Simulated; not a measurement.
**Sc2C under changes of volume**

One of the cells (18.117 Å³/atom); the others are scaled copies at fixed shape and fractional positions:

```
CELL_PARAMETERS angstrom
3.33284 0.00000 0.00000
-1.66642 2.88632 0.00000
0.00000 0.00000 5.64987
ATOMIC_POSITIONS crystal
Sc 0.33333 0.66667 0.28244
Sc 0.66667 0.33333 0.71756
C 0.00000 0.00000 0.50000
```

The cell comes from a database or a generator and needn't be the stable form of this composition.

| Quantity | Value |
| --- | --- |
| Program | unnamed code |
| Functional | PBE-PBEsol |
| Potentials or basis | all-electron LAPW, scalar-relativistic |
| Cutoff | 272 eV (chosen from the basis error) |
| Basis error allowed | 0.001 eV/atom |
| k mesh | 9 × 9 × 5 |
| Occupations | fermi-dirac, width 0.025 eV |
| Spin | collinear spin, random start, total moment locked |
| Starting moments | [-0.01, 0.01, 0.0] μB |
| Fixed moment | 0 μB |

```csv
volume (Å³/atom),energy over the lowest point (meV/atom),largest force (eV/Å)
17.030,20.97,0.544
17.392,8.51,0.326
17.754,1.69,0.124
18.117,0.00,0.062
18.479,2.97,0.234
18.841,10.16,0.393
19.204,?,?
```

Question: What does the run at 19.204 Å³/atom give?

Answer: Energy over the lowest point 21.19 meV/atom; largest force 0.540 eV/Å.

Worked out: A Birch-Murnaghan fit of order 3 (a polynomial in V^(-2/3)) to the other rows has its minimum at 18.06 Å³/atom with B0 = V·E''(V) = 104 GPa and B' = 3.8 at fixed shape and positions, which overstates the stiffness. It gives 21.22 meV/atom at 19.204 Å³/atom, against the run's 21.19.

Energies are extrapolated to zero smearing.

Caveats: the total moment is fixed, so each spin has its own Fermi level; the starting moments weren't kept.

Cost: 7 timed runs behind this (PBE-PBEsol single point; inputs of 3 atoms) took 48 to 52 s of wall time each (median 49 s), on 2 threads of Arm Neoverse V1. Launch command: `dft run input.yaml --threads 2 --pin off --max-ram 6144MiB --backend cpu --events-out ev --progress --plain --runs-dir out`. The hosts were shared with other jobs. The program was a development build.
